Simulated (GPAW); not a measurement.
# TiPd (Pm-3m) in GPAW: single point with PBE

Aim: the single point of TiPd with PBE.

All numbers are computed with GPAW 26.7.0; they aren't measurements. Logs are shortened: lines on timing, memory, paths and dates and some standing lists are left out, and cuts for length are marked. The log counts tension as positive stress, the text compression.

## (1) Starting point

It takes space group Pm-3m (No. 221, cubic). The conventional cell has a = 3.180 Å, b = 3.180 Å, c = 3.180 Å, α = 90.00°, β = 90.00°, γ = 90.00°. Pd (site symmetry m-3m) has 8 Ti at 2.75 Å as nearest neighbours. Ti (site symmetry m-3m) is surrounded by 8 Pd at 2.75 Å.

## (2) Single point, PBE

Contents of run.py:

```python
from ase.io import read
from gpaw import PW
from gpaw.dft import DFT

atoms = read('TiPd.cif')

dft = DFT(atoms,
          mode=PW(600),
          xc='PBE',
          kpts={'size': (8, 8, 8), 'gamma': True},
          occupations={'name': 'fermi-dirac', 'width': 0.05},
          nbands=27,
          convergence={'density': 1e-05, 'energy': 1e-05},
          maxiter=150,
          txt='gpaw.txt')
print(f'Energy: {dft.calculate_energy():.6f} eV')
print('Forces (eV/A):')
print(dft.calculate_forces().round(4))
print('Stress (eV/A^3):', dft.calculate_stress().round(6))
dft.write_gpw_file('gs.gpw')
```

Contents of TiPd.cif:

```cif
data_TiPd
_cell_length_a 3.18000000
_cell_length_b 3.18000000
_cell_length_c 3.18000000
_cell_angle_alpha 90.00000000
_cell_angle_beta 90.00000000
_cell_angle_gamma 90.00000000
_space_group_name_H-M_alt 'P1'
_space_group_name_Hall 'P 1'
_space_group_IT_number 1
loop_
_space_group_symop_operation_xyz
'x,y,z'
loop_
_atom_site_label
_atom_site_type_symbol
_atom_site_symmetry_multiplicity
_atom_site_Wyckoff_symbol
_atom_site_fract_x
_atom_site_fract_y
_atom_site_fract_z
_atom_site_occupancy
Pd1 Pd 1 a 0.0000000000 0.0000000000 0.0000000000 1
Ti1 Ti 1 a 0.5000000000 0.5000000000 0.5000000000 1
```

Potentials or basis: GPAW PAW data sets (gpaw-data 1.2.1), pw.

On the command line:

```
> OMP_NUM_THREADS=1 python run.py
```

gpaw.txt:

```text
Diagonalizing LCAO Hamiltonian
Converting LCAO to pw mode
   .-------.
  /|       |
 * |       |
 | |  Ti   |
 | .-------.
 |/       /
 Pd------*

Atoms  # Å, Bohr magnetons
|   | symbol |        x |        y |        z |    initial magnetic moments |
|---|--------|----------|----------|----------|-----------------------------|
| 0 |     Pd | 0.000000 | 0.000000 | 0.000000 | ( 0.0000,  0.0000,  0.0000) |
| 1 |     Ti | 1.590000 | 1.590000 | 1.590000 | ( 0.0000,  0.0000,  0.0000) |

Unit cell  # Å
| periodic |        x |        y |        z |  lengths |    angles |
|----------|----------|----------|----------|----------|-----------|
|      yes | 3.180000 | 0.000000 | 0.000000 | 3.180000 | 90.000000 |
|      yes | 0.000000 | 3.180000 | 0.000000 | 3.180000 | 90.000000 |
|      yes | 0.000000 | 0.000000 | 3.180000 | 3.180000 | 90.000000 |

Number of symmetries: 48
Symmetry operations  # r_c * U_cc + t_c -> r_c
|    | kind |            matrix            |
|----|------|------------------------------|
|  0 |  E   |  1, 0, 0,  0, 1, 0,  0, 0, 1 |
|  1 |  σ   |  1, 0, 0,  0, 1, 0,  0, 0,-1 |
|  2 |  σ   |  1, 0, 0,  0, 0, 1,  0, 1, 0 |
|  3 |  C4  |  1, 0, 0,  0, 0, 1,  0,-1, 0 |
|  4 |  C4  |  1, 0, 0,  0, 0,-1,  0, 1, 0 |
|  5 |  σ   |  1, 0, 0,  0, 0,-1,  0,-1, 0 |
|  6 |  σ   |  1, 0, 0,  0,-1, 0,  0, 0, 1 |
|  7 |  C2  |  1, 0, 0,  0,-1, 0,  0, 0,-1 |
|  8 |  σ   |  0, 1, 0,  1, 0, 0,  0, 0, 1 |
|  9 |  C2  |  0, 1, 0,  1, 0, 0,  0, 0,-1 |
| 10 |  C3  |  0, 1, 0,  0, 0, 1,  1, 0, 0 |
| 11 |  S6  |  0, 1, 0,  0, 0, 1, -1, 0, 0 |
| 12 |  S6  |  0, 1, 0,  0, 0,-1,  1, 0, 0 |
| 13 |  C3  |  0, 1, 0,  0, 0,-1, -1, 0, 0 |
| 14 |  C4  |  0, 1, 0, -1, 0, 0,  0, 0, 1 |
| 15 |  S4  |  0, 1, 0, -1, 0, 0,  0, 0,-1 |
| 16 |  C3  |  0, 0, 1,  1, 0, 0,  0, 1, 0 |
| 17 |  S6  |  0, 0, 1,  1, 0, 0,  0,-1, 0 |
| 18 |  σ   |  0, 0, 1,  0, 1, 0,  1, 0, 0 |
| 19 |  C4  |  0, 0, 1,  0, 1, 0, -1, 0, 0 |
| 20 |  C2  |  0, 0, 1,  0,-1, 0,  1, 0, 0 |
| 21 |  S4  |  0, 0, 1,  0,-1, 0, -1, 0, 0 |
| 22 |  S6  |  0, 0, 1, -1, 0, 0,  0, 1, 0 |
| 23 |  C3  |  0, 0, 1, -1, 0, 0,  0,-1, 0 |
| 24 |  S6  |  0, 0,-1,  1, 0, 0,  0, 1, 0 |
| 25 |  C3  |  0, 0,-1,  1, 0, 0,  0,-1, 0 |
| 26 |  C4  |  0, 0,-1,  0, 1, 0,  1, 0, 0 |
| 27 |  σ   |  0, 0,-1,  0, 1, 0, -1, 0, 0 |
| 28 |  S4  |  0, 0,-1,  0,-1, 0,  1, 0, 0 |
| 29 |  C2  |  0, 0,-1,  0,-1, 0, -1, 0, 0 |
| 30 |  C3  |  0, 0,-1, -1, 0, 0,  0, 1, 0 |
| 31 |  S6  |  0, 0,-1, -1, 0, 0,  0,-1, 0 |
| 32 |  C4  |  0,-1, 0,  1, 0, 0,  0, 0, 1 |
| 33 |  S4  |  0,-1, 0,  1, 0, 0,  0, 0,-1 |
| 34 |  S6  |  0,-1, 0,  0, 0, 1,  1, 0, 0 |
| 35 |  C3  |  0,-1, 0,  0, 0, 1, -1, 0, 0 |
| 36 |  C3  |  0,-1, 0,  0, 0,-1,  1, 0, 0 |
| 37 |  S6  |  0,-1, 0,  0, 0,-1, -1, 0, 0 |
| 38 |  σ   |  0,-1, 0, -1, 0, 0,  0, 0, 1 |
| 39 |  C2  |  0,-1, 0, -1, 0, 0,  0, 0,-1 |
| 40 |  σ   | -1, 0, 0,  0, 1, 0,  0, 0, 1 |
| 41 |  C2  | -1, 0, 0,  0, 1, 0,  0, 0,-1 |
| 42 |  C2  | -1, 0, 0,  0, 0, 1,  0, 1, 0 |
| 43 |  S4  | -1, 0, 0,  0, 0, 1,  0,-1, 0 |
| 44 |  S4  | -1, 0, 0,  0, 0,-1,  0, 1, 0 |
| 45 |  C2  | -1, 0, 0,  0, 0,-1,  0,-1, 0 |
| 46 |  C2  | -1, 0, 0,  0,-1, 0,  0, 0, 1 |
| 47 |  i   | -1, 0, 0,  0,-1, 0,  0, 0,-1 |

BZ-sampling:
  Number of BZ points: 512
  Number of IBZ points: 35

  Monkhorst-Pack size: [8, 8, 8]
  Monkhorst-Pack shift: [0.0625, 0.0625, 0.0625]

K-points  # in reciprocal-cell coordinates
|     |                                coordinates |     weight |
|-----|--------------------------------------------|------------|
|   0 | (  0.00000000,   0.00000000,   0.00000000) | 0.00195312 |
|   1 | (  0.12500000,   0.00000000,   0.00000000) | 0.01171875 |
|   2 | (  0.12500000,   0.12500000,   0.00000000) | 0.02343750 |
|   3 | (  0.12500000,   0.12500000,   0.12500000) | 0.01562500 |
|   4 | (  0.25000000,   0.00000000,   0.00000000) | 0.01171875 |
|   5 | (  0.25000000,   0.12500000,   0.00000000) | 0.04687500 |
|   6 | (  0.25000000,   0.12500000,   0.12500000) | 0.04687500 |
|   7 | (  0.25000000,   0.25000000,   0.00000000) | 0.02343750 |
|   8 | (  0.25000000,   0.25000000,   0.12500000) | 0.04687500 |
|   9 | (  0.25000000,   0.25000000,   0.25000000) | 0.01562500 |
| ... |                                            |            |
|  34 | (  0.50000000,   0.50000000,   0.50000000) | 0.00195312 |

Plane wave coefficients: 1108
Cutoff: 600.0 eV

Spin-components: 1 (collinear spins)
Bands:           27
Projectors:      12
Spin-degeneracy: 2
Datatype:        complex128

Parallelization:
  kpt:    1
  domain: 1
  band:   1

Density:
  Valence electrons: 28.0
  Components: 1
  Grid points: [18 18 18]
  Charge: 0.0  # |e|

Potential:
  Grid points: [18 18 18]

species:
  Pd:
    name:    Palladium
    Z:       46.0
    valence: 16
    core:    30
    charge:  0.0  # [|e|]
    compensation charges:
      type: gauss
      rc: 0.38  # [Å]
      lmax: 2
    cutoffs:
      filter: 2.38  # [Å]
      core: 2.28  # [Å]
    projectors
    | kind |    occ | energy [eV] | rcut [Å] |
    |------|--------|-------------|----------|
    |   5s |  0.000 |      -3.315 |    1.228 |
    |   4p |  6.000 |     -51.209 |    1.360 |
    |   5p |  0.000 |      -0.314 |    1.360 |
    |   4d | 10.000 |      -4.047 |    1.228 |
    |    s |        |      23.896 |    1.228 |
    |    d |        |      23.165 |    1.228 |

    Using partial waves for Pd as LCAO basis

  Ti:
    name:    Titanium
    Z:       22.0
    valence: 12
    core:    10
    charge:  0.0  # [|e|]
    compensation charges:
      type: gauss
      rc: 0.38  # [Å]
      lmax: 2
    cutoffs:
      filter: 2.23  # [Å]
      core: 1.02  # [Å]
    projectors
    | kind |    occ | energy [eV] | rcut [Å] |
    |------|--------|-------------|----------|
    |   3s |  2.000 |     -62.623 |    1.270 |
    |   4s |  2.000 |      -4.466 |    1.270 |
    |   3p |  6.000 |     -38.862 |    1.058 |
    |   4p |  0.000 |      -1.466 |    1.058 |
    |   3d |  2.000 |      -4.258 |    1.058 |
    |    d |        |      22.953 |    1.058 |

    Using partial waves for Ti as LCAO basis

Reference energy: -160451.505000  # eV

eigensolver:
  PPCG
  Converge bands: occupied
  niter=2

density mixing:
  MSR1-Mixer
  Pratt-step length: 0.05
  Maximum mixing coefficient: 0.75
  Old densities: 10
  SVD Regularization: 0.005
  Good broyden scale: 1.0
  Trust region scale: 1.0
  Backstep threshold: 4.0
  History deletion threshold: 6.0
  Fourier metric: weight=20.0, sigma=0.015

occupation numbers:
  Fermi-Dirac:
    width: 0.0500  # eV

poisson solver:
  ecut: 4800.0  # eV

xc functional:
  name: PBE with 2 nearest neighbor stencil

convergence criteria:
- Maximum integral of absolute [dens]ity change: 1e-05 electrons / valence electron
- Maximum [total energy] change in last 3 cyles: 1e-05 eV / valence electron
- Maximum integral of absolute [eigenst]ate change: 4e-08 eV^2 / valence electron
maximum number of iterations: 150

SCF iterations
|iter     | |      energy | eigst |  dens |
|---------|-|-------------|-------|-------|
|iter:   1| |  -16.704774 | +0.11 |       |
|iter:   2| |  -12.944275 | -1.49 | -0.65 |
|iter:   3| |  -12.153335 | -2.03 | -1.04 |
|iter:   4| |  -11.570434 | -1.64 | -1.19 |
|iter:   5| |  -11.502031 | -2.51 | -1.62 |
|iter:   6| |  -11.474298 | -3.52 | -1.88 |
|iter:   7| |  -11.471645 | -3.32 | -2.17 |
|iter:   8| |  -11.467006 | -4.18 | -2.28 |
|iter:   9| |  -11.466606 | -4.99 | -2.75 |
|iter:  10| |  -11.466620 | -6.43 | -3.44 |
|iter:  11| |  -11.466641c| -6.88 | -3.79 |
|iter:  12| |  -11.466641c| -7.83c| -5.04c|
SCF steps: 12
Energy contributions relative to reference atoms: (reference = -160451.505000)

Energy contributions:
  Kinetic:          -0.997526
  Coulomb:          -5.163675
  Zero:             -0.053472
  External:          0.000000
  Xc:               -5.237311
  Entropy:          -0.029313
  Spinorbit:         0.000000
  ----------------------------
  Free energy:     -11.481298
  Extrapolated:    -11.466641

Forces  # eV/Ang
|        x |        y |        z |
|----------|----------|----------|
|  0.00000 |  0.00000 |  0.00000 |  # Pd   0
| -0.00000 | -0.00000 | -0.00000 |  # Ti   1

Stress tensor  # eV/Ang^3
|         x |         y |        z |
|-----------|-----------|----------|
|  0.003618 | -0.000000 | 0.000000 |
| -0.000000 |  0.003618 | 0.000000 |
|  0.000000 |  0.000000 | 0.003618 |

Writing to gs.gpw (mode='')

  __  _  _
 | _ |_)|_||  |
 |__||  | ||/\| - 26.7.0

Input parameters:
  mode=PW(ecut=600.0),
  convergence={'density': 1e-05, 'energy': 1e-05},
  kpts=MonkhorstPack(size=(8, 8, 8), gamma=True),
  maxiter=150,
  nbands=27,
  occupations=Occupations(name='fermi-dirac', width=0.05),
  xc=XC(name='PBE')
# Writing to gs.gpw (mode='')
```

Wall time 24 s (1 thread of Arm Neoverse V1, shared host); peak memory 0.16 GiB.

Results:

* Free energy: -11.4813 eV
* Pressure: -0.6 GPa
* Band gap on the k mesh: none (metal or under the smearing width)

Levels at points of the mesh, in eV from the Fermi level:
```tsv
k point	band 12	band 13	band 14	band 15	band 16	band 17
(0.00, 0.00, 0.00)	-2.96	-2.96	0.47	0.47	2.13	2.13
(0.50, 0.00, 0.00)	-3.26	-2.57	-0.81	-0.53	0.39	0.39
(0.50, 0.50, 0.00)	-1.91	-0.69	0.50	0.50	0.90	2.16
(0.50, 0.50, 0.50)	-1.86	-1.63	-1.63	-1.63	2.33	2.33
```
